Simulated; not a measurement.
SiC (Moissanite 3C):

```
Si C
1.0
     0.00000    2.17900    2.17900
     2.17900    0.00000    2.17900
     2.17900    2.17900    0.00000
Si C
1 1
Cartesian
  0.0000 0.0000 0.0000
  3.2685 3.2685 3.2685
```

Program: an electronic-structure code. Alike in all runs: task band structure; potentials or basis built-in PAW; no spin polarisation; cell as given; smearing fermi-dirac 0.05 eV.

Task: Order these runs on this cell by their pressure, lowest first.
A. level revPBE; k mesh 10 × 10 × 10; cutoff (eV) 420; points for each segment of the path 14; mesh quality not flagged
B. level BLYP; k mesh 10 × 10 × 10; cutoff (eV) 420; points for each segment of the path 14; mesh quality not flagged
C. level LDA; k mesh 10 × 10 × 10; cutoff (eV) 420; points for each segment of the path 14; mesh quality not flagged
D. level r2SCANh; k mesh 5 × 5 × 5; cutoff (eV) 500; points for each segment of the path 4; mesh quality coarse
E. level PBE; k mesh 10 × 10 × 10; cutoff (eV) 420; points for each segment of the path 14; mesh quality not flagged

Result: C (-4.4 GPa), D (-1.5 GPa), E (3.3 GPa), A (5.7 GPa), B (7.8 GPa).

Caveats: some runs use coarse meshes; the PAW data sets come from PBE, with cores solved anew for the run's functional, which leaves a small shift of forces and pressure (some runs); the thresholds are loose for stress (some runs).

Wall times with 2 atoms in the input: PBE band structure, 1.8 s; revPBE band structure, 1.8 s; BLYP band structure, 2.3 s; LDA band structure, 2.3 s; r2SCANh band structure, 76 s. They ran on 2 threads of Intel Xeon at 2.7 GHz. This isn't a like-for-like benchmark. The hosts were shared, so the times are rough. The program was a development build.
